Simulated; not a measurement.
## PrCd: single point with PBE

The system is PrCd.

```
CELL_PARAMETERS angstrom
3.82000 0.00000 0.00000
0.00000 3.82000 0.00000
0.00000 0.00000 3.82000
ATOMIC_POSITIONS crystal
Pr 0.50000 0.50000 0.50000
Cd 0.00000 0.00000 0.00000
```

```yaml
Program: an electronic-structure code
Task: single point
Functional: PBE
Potentials_or_basis: built-in PAW
Cutoff: "420 eV (not typed: the program's choice for these potentials)"
k_mesh: 7 × 7 × 7
Occupations: fermi-dirac, width 0.05 eV
Spin: collinear spin, ferromagnetic start
Starting_moments: "[3.5, 0.0] μB"
```

```json
{
  "Pressure": "2.7 GPa",
  "Band gap on the k mesh": "none (metal or under the smearing width)",
  "Net moment": "2.67 μB per cell",
  "Absolute moment": "2.67 μB per cell",
  "Site moments": "Pr +2.37; Cd +0.04 μB"
}
```

Levels at points of the mesh, in eV from the Fermi level:
Spin up:
```
           k point  band 14  band 15  band 16  band 17  band 18  band 19  band 20  band 21  band 22  band 23
(0.00, 0.00, 0.00)    -6.20    -0.23    -0.23    -0.11    -0.11     0.00     0.59     0.63     0.63     0.63
```
Spin down:
```
           k point  band 13  band 14  band 15  band 16  band 17  band 18
(0.00, 0.00, 0.00)    -8.44    -5.96     0.43     0.43     1.49     1.52
```

Wall time 17 s on 2 threads of Arm Neoverse V2 (shared host), peak memory 0.41 GiB.

Caveat: the magnetic or orbital state may not be the lowest; spin-orbit coupling is left out, which moves the levels of the heavy elements; without U or exact exchange the f levels are misplaced, which can close gaps and shift moments and volumes. The state reached can hang on the start; a lower one may exist.
